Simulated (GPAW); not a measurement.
Write an ASE script for GPAW 26.7.0 that does the following.

```yaml
Task: relaxation of cell and atoms
Functional: PBE
Dispersion: D4
Potentials_or_basis: GPAW PAW data sets (gpaw-data 1.2.1)
Cutoff: 600 eV
Basis: pw
k_mesh: 9 × 9 × 9
Occupations: fermi-dirac, width 0.05 eV
Spin: no spin polarisation
Maxiter: 150
Optimizer: BFGS
Fmax: 0.02 eV/Å
Max_steps: 100
Convergence: density=1e-05 forces=0.0001
```

The structure of ZrS lies in POSCAR:

```
ZrS
1.0
    0.0000000000      2.6250000000      2.6250000000
    2.6250000000      0.0000000000      2.6250000000
    2.6250000000      2.6250000000      0.0000000000
Zr S
1 1
Direct
    0.0000000000      0.0000000000      0.0000000000
    0.5000000000      0.5000000000      0.5000000000
```

These files were run (other wordings do the same):

run.py

```python
from ase.calculators.mixing import SumCalculator
from ase.filters import FrechetCellFilter
from ase.io import read, write
from ase.optimize import BFGS
from dftd4.ase import DFTD4
from gpaw import GPAW, PW

atoms = read('POSCAR')

calc = GPAW(mode=PW(600),
            xc='PBE',
            kpts={'size': (9, 9, 9), 'gamma': True},
            occupations={'name': 'fermi-dirac', 'width': 0.05},
            nbands=19,
            convergence={'density': 1e-05, 'forces': 0.0001},
            maxiter=150,
            txt='gpaw.txt')
atoms.calc = SumCalculator([calc, DFTD4(method='pbe')])
opt = BFGS(FrechetCellFilter(atoms), trajectory='relax.traj', logfile='-')
done = opt.run(fmax=0.02, steps=100)
calc.write('gs.gpw')
write('result.traj', atoms)
print('Converged:', done)
print('Cell:', atoms.cell.cellpar().round(4))
print('Volume:', round(atoms.get_volume(), 4))
print(atoms.get_scaled_positions().round(5))
```

Potentials or basis: GPAW PAW data sets (gpaw-data 1.2.1), pw.

Launch:

```sh
$ OMP_NUM_THREADS=1 python run.py
```

Results of the run:

```json
{
 "Relaxed volume": "17.37 Å³/atom",
 "Relaxed cell": "a = 3.662 Å, b = 3.662 Å, c = 3.662 Å, α = 60.00°, β = 60.00°, γ = 60.00°",
 "Space group after relaxing (to 0.05 Å)": "Fm-3m (No. 225)",
 "Energy gained by relaxing": "12.1 meV/atom",
 "Ionic steps": "4",
 "Pressure after relaxing": "0.0 GPa",
 "Band gap on the k mesh": "none (metal or under the smearing width)",
 "Dispersion energy per atom": "-0.342 eV"
}
```

Caveat: the real-space grid changes only in steps as the cell moves; pairwise dispersion overbinds metals, which lowers pressure and volume.

Wall time 100 s on 1 thread of Arm Neoverse V2, on a shared host, peak memory 0.26 GiB.
